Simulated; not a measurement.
**A vibration from a frozen displacement in Al2O3**

These are results of DFT r2SCAN, scalar-relativistic, plane waves, PAW, not measurements. Settings: plane waves to 500 eV, k-mesh 6×6×6 (Γ-centred), Gaussian smearing 0.05 eV. No spin polarisation. Energies are free energies at this smearing, counted from the undisturbed cell; pressure is positive in compression.

The undisturbed cell (relaxed at this level; this form isn't the usual structure):

```yaml
crystal:
  lattice:
    - [4.83438, -2.75548, 0.00000]
    - [4.83438, 2.75548, 0.00000]
    - [0.00000, 0.00000, 4.92964]
  atoms:
    - { symbol: Al, position: [0.99255, 0.67128, 0.93173] }
    - { symbol: Al, position: [0.32872, 0.00745, 0.93173] }
    - { symbol: Al, position: [0.67128, 0.99255, 0.43173] }
    - { symbol: Al, position: [0.00745, 0.32872, 0.43173] }
    - { symbol: O, position: [0.78090, 0.21910, 0.48913] }
    - { symbol: O, position: [0.89874, 0.65906, 0.58758] }
    - { symbol: O, position: [0.34094, 0.10126, 0.58758] }
    - { symbol: O, position: [0.65906, 0.89874, 0.08758] }
    - { symbol: O, position: [0.10126, 0.34094, 0.08758] }
    - { symbol: O, position: [0.21910, 0.78090, 0.98913] }
```

Every O atom is moved by x along the Cartesian unit vector (-0.967, -0.192, -0.168); the cell and all other atoms stay fixed. The cell's volume is 131.34 Å³; the moved atoms weigh 95.994 u together and the others 107.926 u.

| x (Å) | ΔE (meV/cell) | total force on the moved atoms along the move (eV/Å) | pressure (GPa) |
| --- | --- | --- | --- |
| -0.1000 | 589.31 | 11.8340 | 1.6421 |
| -0.0750 | 331.10 | 8.8331 | 0.9068 |
| -0.0500 | 147.24 | 5.8815 | 0.3875 |
| -0.0250 | 36.88 | 2.9471 | 0.0845 |
| 0.0000 | 0.00 | -0.0014 | -0.0009 |
| 0.0250 | 37.35 | -2.9970 | 0.1339 |
| 0.0500 | 150.53 | -6.0735 | 0.4926 |
| 0.0750 | 341.99 | -9.2656 | 1.0803 |
| 0.1000 | 615.08 | -12.6107 | 1.9033 |

Task: What frequency belongs to this motion?

Result: The force constant is k = −dF/dx = 118.882 eV/Å², from the parabola through x = -0.0250, 0 and 0.0250. In every cell the moved atoms swing against the rest, so the mass is μ = m₁m₂/(m₁ + m₂) = 50.805 u, and ν̃ = 521.5 cm⁻¹ × √(|k|/μ) = 798 cm⁻¹. The pattern needn't be a normal mode: ν̃² is then a weighted mean of the squared nonzero frequencies at the zone centre of this cell, taken without macroscopic field, so it lies between the lowest and the highest of them.

Task: How far does the harmonic law reach?

Result: At x = -0.100 Å, kx²/2 = 594.41 meV against the computed 589.31 meV (-0.9 %): the well is still close to harmonic there.

Cost: 9 runs of about 15 core-minutes in all, on Arm Neoverse V1 (shared hosts).